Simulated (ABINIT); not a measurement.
# Pb (Fm-3m) in ABINIT: settings compared, part 2 of 2

ABINIT 10.8.3 (patched build).

## (5) Band structure, OLYP, spin-orbit coupling, no magnetisation

Input file run.abi:

```
# Datasets: ground state, then fixed potential
ndtset 2

# Pseudopotentials
pp_dirpath "./"
pseudos "Pb.GGA_PBE-JTH.xml"

# Structure
acell 3.5002068511 3.5002068511 3.5002068511 Angstrom
rprim
     0.0000000000     0.7071067812     0.7071067812
     0.7071067812     0.0000000000     0.7071067812
     0.7071067812     0.7071067812     0.0000000000
ntypat 1
znucl 82
natom 1
typat 1
xcart
     0.0000000000     0.0000000000     0.0000000000 Angstrom

# Plane-wave basis
ecut 462.593566 eV
pawecutdg 34.0

# Exchange and correlation
ixc -110131

# Bands and occupations
occopt 3
tsmear 0.00183747

# Spin
nspinor 2
nspden 1
pawspnorb 1

# SCF cycle
nstep 100

# Output
iomode 3
prtwf 0
prteig 0
prtebands 0
enunit 1
prtden1 1

# Dataset 1
kptopt1 4
ngkpt1 9 9 9
nshiftk1 1
shiftk1 0.0 0.0 0.0
nband1 22
tolvrs1 1.0e-9

# Dataset 2: bands along G-X-W-K-G-L-U-W-L-K
iscf2 -2
getden2 1
nband2 30
nbdbuf2 2
tolwfr2 1.0e-12
kptopt2 -9
ndivsm2 8
prteig2 1
prtvol2 -3
kptbounds2
     0.0000000000     0.0000000000     0.0000000000
     0.5000000000     0.0000000000     0.5000000000
     0.5000000000     0.2500000000     0.7500000000
     0.3750000000     0.3750000000     0.7500000000
     0.0000000000     0.0000000000     0.0000000000
     0.5000000000     0.5000000000     0.5000000000
     0.6250000000     0.2500000000     0.6250000000
     0.5000000000     0.2500000000     0.7500000000
     0.5000000000     0.5000000000     0.5000000000
     0.3750000000     0.3750000000     0.7500000000
```

Potentials or basis: JTH PAW PBE v2.0.

The run is started by

```console
$ abinit run.abi > log 2>&1
```

Results (log left out):

```yaml
Free_energy: -1671.6160 eV
Band_gap_on_the_k_mesh: none (metal or under the smearing width)
Valence_electrons_inside_the_program's_atomic_spheres: Pb 11.45 (radii [1.2714] Å)
```

Levels at the corners of the path, in eV from the Fermi level:
| point | band 10 | band 11 | band 12 | band 13 | band 14 | band 15 | band 16 | band 17 | band 18 | band 19 |
| --- | --- | --- | --- | --- | --- | --- | --- | --- | --- | --- |
| Γ | -16.21 | -11.57 | -11.57 | 5.27 | 5.27 | 8.55 | 8.55 | 8.55 | 8.55 | 9.95 |
| X | -15.99 | -6.57 | -6.57 | -3.26 | -3.26 | 1.59 | 1.59 | 2.84 | 2.84 | 5.56 |
| W | -16.09 | -6.46 | -6.46 | -1.91 | -1.91 | -0.77 | -0.77 | 0.56 | 0.56 | 10.85 |
| K | -16.06 | -6.65 | -6.65 | -2.40 | -2.40 | -0.96 | -0.96 | 3.17 | 3.17 | 6.65 |
| Γ | -16.21 | -11.57 | -11.57 | 5.27 | 5.27 | 8.55 | 8.55 | 8.55 | 8.55 | 9.95 |
| L | -16.07 | -7.97 | -7.97 | -4.13 | -4.13 | 4.71 | 4.71 | 6.60 | 6.60 | 9.45 |
| U | -16.06 | -6.65 | -6.65 | -2.40 | -2.40 | -0.96 | -0.96 | 3.17 | 3.17 | 6.65 |
| W | -16.09 | -6.46 | -6.46 | -1.91 | -1.91 | -0.77 | -0.77 | 0.56 | 0.56 | 10.85 |
| L | -16.07 | -7.97 | -7.97 | -4.13 | -4.13 | 4.71 | 4.71 | 6.60 | 6.60 | 9.45 |
| K | -16.06 | -6.65 | -6.65 | -2.40 | -2.40 | -0.96 | -0.96 | 3.17 | 3.17 | 6.65 |

Caveat: the cutoff is too short for stress, so the log's stress isn't used; the PAW data sets were made with another functional, which shifts forces and pressure a little.

## (6) Equation of state, HCTH407

Input file run.abi:

```
# Datasets: one volume each
ndtset 7
getwfk -1
scalecart1 3*0.9795861087
scalecart2 3*0.9864848297
scalecart3 3*0.9932883884
scalecart4 3*1.0000000000
scalecart5 3*1.0066227096
scalecart6 3*1.0131594038
scalecart7 3*1.0196128224

# Pseudopotentials
pp_dirpath "./"
pseudos "Pb.GGA_PBE-JTH_sp.xml"

# Structure
acell 3.5002068511 3.5002068511 3.5002068511 Angstrom
rprim
     0.0000000000     0.7071067812     0.7071067812
     0.7071067812     0.0000000000     0.7071067812
     0.7071067812     0.7071067812     0.0000000000
ntypat 1
znucl 82
natom 1
typat 1
xred
     0.0000000000     0.0000000000     0.0000000000

# Plane-wave basis
ecut 15.0
pawecutdg 30.0

# k points
kptopt 1
ngkpt 9 9 9
nshiftk 1
shiftk 0.0 0.0 0.0

# Exchange and correlation
ixc 27

# Bands and occupations
nband 6
occopt 3
tsmear 0.00183747

# SCF cycle
nstep 100
tolvrs 1.0e-9

# Output
iomode 3
prtwf 1
prtden 0
prteig 0
prtebands 0
enunit 1
```

Potentials or basis: JTH PAW PBE v2.0 sp.

The run is started by

```console
$ abinit run.abi > log 2>&1
```

run.abo:

```text
.Version 10.8.3 of ABINIT
 DATASET    1 : space group Fm -3 m (#225); Bravais cF (face-center cubic)
================================================================================
 Values of the parameters that define the memory need for DATASET  1.
     intxc =       0    ionmov =       0      iscf =       7    lmnmax =      13
     lnmax =       5     mgfft =      24  mpssoang =       3    mqgrid =    3001
     natom =       1  nloc_mem =       2    nspden =       1   nspinor =       1
    nsppol =       1      nsym =      48    n1xccc =       1    ntypat =       1
    occopt =       3   xclevel =       2
       mpw =         543          nfft =       13824          nkpt =          35
 PAW method is used; the additional fine FFT grid is defined by:
   mgfftf=        32    nfftf =     32768
================================================================================
================================================================================
[... 71 lines left out ...]
 DATASET    7 : space group Fm -3 m (#225); Bravais cF (face-center cubic)
================================================================================
 Values of the parameters that define the memory need for DATASET  7.
     intxc =       0    ionmov =       0      iscf =       7    lmnmax =      13
     lnmax =       5     mgfft =      24  mpssoang =       3    mqgrid =    3001
     natom =       1  nloc_mem =       2    nspden =       1   nspinor =       1
    nsppol =       1      nsym =      48    n1xccc =       1    ntypat =       1
    occopt =       3   xclevel =       2
       mpw =         612          nfft =       13824          nkpt =          35
 PAW method is used; the additional fine FFT grid is defined by:
   mgfftf=        36    nfftf =     46656
================================================================================
================================================================================

--------------------------------------------------------------------------------
------------- Echo of variables that govern the present computation ------------
--------------------------------------------------------------------------------
 -outvars: echo values of preprocessed input variables --------
            acell      6.6144323326E+00  6.6144323326E+00  6.6144323326E+00 Bohr
              amu      2.07200000E+02
             ecut      1.50000000E+01 Hartree
           enunit           1
[... 114 lines left out ...]
 Shapefunction is SIN type: shapef(r)=[sin(pi*r/rshp)/(pi*r/rshp)]**2
 Radius for shape functions =  2.21205640
 Compensation charge density is not taken into account in XC energy/potential

   1.63392731E+02                                ecore*ucvol(ha*bohr**3)
--------------------------------------------------------------------------------

================================================================================

--- !BeginCycle
iteration_state: {dtset: 1, }
solver: {iscf: 7, nstep: 100, nline: 4, wfoptalg: 10, }
tolerances: {tolvrs: 1.00E-09, }
...
[... 1201 lines left out ...]
-Cartesian components of stress tensor (GPa)         [Pressure=  7.1375E-01 GPa]
- sigma(1 1)= -7.13748324E-01  sigma(3 2)=  0.00000000E+00
- sigma(2 2)= -7.13748324E-01  sigma(3 1)=  0.00000000E+00
- sigma(3 3)= -7.13748324E-01  sigma(2 1)=  0.00000000E+00

== END DATASET(S) ==============================================================
================================================================================

 -outvars: echo values of variables after computation  --------
            acell      6.6144323326E+00  6.6144323326E+00  6.6144323326E+00 Bohr
           etotal1    -3.7117204751E+00
           etotal2    -3.7125433129E+00
           etotal3    -3.7131992735E+00
           etotal4    -3.7137060249E+00
           etotal5    -3.7140829006E+00
           etotal6    -3.7143430205E+00
           etotal7    -3.7144941935E+00
            fcart1    -0.0000000000E+00 -0.0000000000E+00 -0.0000000000E+00
            fcart2    -0.0000000000E+00 -0.0000000000E+00 -0.0000000000E+00
            fcart3    -0.0000000000E+00 -0.0000000000E+00 -0.0000000000E+00
            fcart4    -0.0000000000E+00 -0.0000000000E+00 -0.0000000000E+00
            fcart5    -0.0000000000E+00 -0.0000000000E+00 -0.0000000000E+00
            fcart6    -0.0000000000E+00 -0.0000000000E+00 -0.0000000000E+00
            fcart7    -0.0000000000E+00 -0.0000000000E+00 -0.0000000000E+00
            rprim1     0.0000000000E+00  6.9267198023E-01  6.9267198023E-01
                       6.9267198023E-01  0.0000000000E+00  6.9267198023E-01
                       6.9267198023E-01  6.9267198023E-01  0.0000000000E+00
[... 17 lines left out ...]
                       7.2097514092E-01  7.2097514092E-01  0.0000000000E+00
           strten1    -2.2301528603E-04 -2.2301528603E-04 -2.2301528603E-04
                       0.0000000000E+00  0.0000000000E+00  0.0000000000E+00
           strten2    -1.7908339570E-04 -1.7908339570E-04 -1.7908339570E-04
                       0.0000000000E+00  0.0000000000E+00  0.0000000000E+00
           strten3    -1.4052864991E-04 -1.4052864991E-04 -1.4052864991E-04
                       0.0000000000E+00  0.0000000000E+00  0.0000000000E+00
           strten4    -1.0680272176E-04 -1.0680272176E-04 -1.0680272176E-04
                       0.0000000000E+00  0.0000000000E+00  0.0000000000E+00
           strten5    -7.6726867389E-05 -7.6726867389E-05 -7.6726867389E-05
                       0.0000000000E+00  0.0000000000E+00  0.0000000000E+00
           strten6    -4.9380672613E-05 -4.9380672613E-05 -4.9380672613E-05
                       0.0000000000E+00  0.0000000000E+00  0.0000000000E+00
           strten7    -2.4259812454E-05 -2.4259812454E-05 -2.4259812454E-05
                       0.0000000000E+00  0.0000000000E+00  0.0000000000E+00
 Calculation completed.
```

Results:

| Item | Value |
| --- | --- |
| Equilibrium volume | 32.86 Å³/atom (rough: see the caveat) |
| Bulk modulus | 32 GPa (rough) |

Energy against volume, from the lowest point:
```tsv
volume (Å³/atom)	energy (meV/atom)
28.503	75.48
29.110	53.09
29.716	35.24
30.323	21.45
30.929	11.19
31.535	4.11
32.142	0.00
```

Caveat: pressures at fixed basis lie under the slope of the energies; the minimum lies near or beyond the end of the volumes run; the PAW data sets were made with another functional, which shifts forces and pressure a little; this set keeps more shells in the core, which shifts pressures and gaps. Spin-orbit coupling is left out, which matters for the levels of Pb.

## (7) Summary

| task | level | potentials or basis | spin | cutoff (eV) | fine-grid cutoff | gap on the mesh (eV) | pressure (GPa) |
| --- | --- | --- | --- | --- | --- | --- | --- |
| equation of state | PBEsol | JTH PAW PBE v2.0 | off | 327 | 653.073 eV | - | - |
| band structure | RPBE | JTH PAW PBE v2.0 sp | off | 408 | 816.342 eV | none | 3.9 |
| band structure | r2SCAN | SPMS NC PBE v1.0 | off | 707 | - | none | -0.4 |
| band structure | OLYP | JTH PAW PBE v2.0 | SOC, no magnetisation | 463 | 925.187 eV | none | - |
| equation of state | HCTH407 | JTH PAW PBE v2.0 sp | off | 408 | 816.342 eV | - | - |

Alike in all rows: cell as given; k mesh 9 × 9 × 9; smearing fermi-dirac 0.05 eV.

Caveats: the PAW data sets were made with another functional, which shifts forces and pressure a little (some runs); pressures at fixed basis lie under the slope of the energies (some runs); spin-orbit coupling is left out, which moves the levels of the heavy elements (some runs); this set keeps more shells in the core, which shifts pressures and gaps (some runs); a meta-GGA on potentials with a model core is unreliable (some runs); a meta-GGA on norm-conserving files made for a GGA shifts volumes by about 1 % (some runs); the potentials were made for another functional, which shifts forces and pressure (some runs).

Total energies depend on the potentials used, so only differences within one code and one set of settings carry meaning.

## (8) Comparison with measurements

Step 2. The cell as given is a measured one (30.32 Å³/atom); PBEsol puts the equilibrium volume -1.0 % from it, thermal expansion not counted.
